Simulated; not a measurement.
The system is LaP.

```xyz
2
Lattice="0.0000 3.0125 3.0125 3.0125 0.0000 3.0125 3.0125 3.0125 0.0000" Properties=species:S:1:pos:R:3 pbc="T T T"
La    0.0000    0.0000    0.0000
P     3.0125    3.0125    3.0125
```

Base run:

- Program: an electronic-structure code
- Functional: PBEsol
- Potentials or basis: built-in PAW
- Cutoff: 420 eV
- Density cutoff: 1680 eV
- k mesh: 8 × 8 × 8
- Occupations: fermi-dirac, width 0.05 eV
- Spin: no spin polarisation

Its results: band gap on the k mesh none (metal or under the smearing width); pressure -1.7 GPa.

After a change of settings the same cell gave: band gap on the k mesh 0.05 eV, indirect (least direct gap 0.28 eV); pressure 1.9 GPa. Which change was it?
A. hubbard terms from none to La f U = 2 eV; hubbard projectors from none to ortho-atomic (the default)
B. k mesh from 8 × 8 × 8 to 6 × 6 × 6; spin from no spin polarisation to spin-orbit coupling, no magnetisation; potential files from those of the base run to others of the same set
C. functional from PBEsol to r2SCAN; cutoff from 420 eV to 500 eV; density cutoff from 1680 eV to 2000 eV

C.

Caveats: the PAW data sets come from PBE, with cores solved anew for the run's functional, which leaves a small shift of forces and pressure; the magnetic or orbital state may not be the lowest (some runs); spin-orbit coupling is left out, which moves the levels of the heavy elements (some runs).

Not every run made on this cell is shown here.

Cost: 16 timed runs behind this (inputs of 2 atoms) needed 2 s to 3.5 min of wall time each (median 13 s), on 2 threads of various AMD EPYC, Arm Neoverse and Intel Xeon processors, plus one NVIDIA H100 GPU for 2 of the runs. The hosts were shared with other jobs. The program was a development build.
